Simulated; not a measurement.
Could TiZn$_{3}$ exist in this structure?

Plane-wave DFT with scalar-relativistic PAW potentials. The crystal relaxes under PBE to Pm-3m with a = 3.922 Å, 15.08 Å³/atom. No spin polarisation.

```xyz
4
Lattice="3.9215 0.0000 0.0000 0.0000 3.9215 0.0000 0.0000 0.0000 3.9215" Properties=species:S:1:pos:R:3 pbc="T T T"
Ti    0.0000    0.0000    0.0000
Zn    0.0000    1.9608    1.9608
Zn    1.9608    0.0000    1.9608
Zn    1.9608    1.9608    0.0000
```

Test it against the elements, against displacements at the zone centre and against strain.

- Energy over the elements: -0.195 eV/atom (PBE, standard states in the same functional, gases uncorrected)
- Optical modes at Γ: all 9 real, 148 to 273 cm⁻¹ (LDA, no gap at this level, so no LO-TO term)
- Least eigenvalue of the elastic tensor: 54 GPa (LDA, smearing 0.15 eV on a cell relaxed with it; where the run has no gap this value hangs on mesh and smearing)

It passes all three tests. So it is a local minimum against everything tried and bound against the elements. Modes at other wave vectors, other structures and decomposition into other compounds weren't tested here. The modes and the tensor belong to cells relaxed at their own level (13.81 Å³/atom for the tensor), not to the cell shown; modes and shear constants soften as a cell grows, so the larger cell shown may fail a test that the smaller one passes.

Spin polarisation was left out, and a magnetic state may lie lower.

Timing: 7 timed runs behind this took 1.3 s to 4.8 min of wall time each (median 10 s), on 1 to 4 threads of Arm Neoverse V1 (where recorded). Among them: PBE cell relaxation (4 atoms), 23 s on one thread; LDA elastic-constant run (4 atoms), 2.3 min on one thread; LDA phonon run, 4.8 min on one thread. Each time covers all that its run computed. Some hosts were shared with other jobs. The program was a development build.
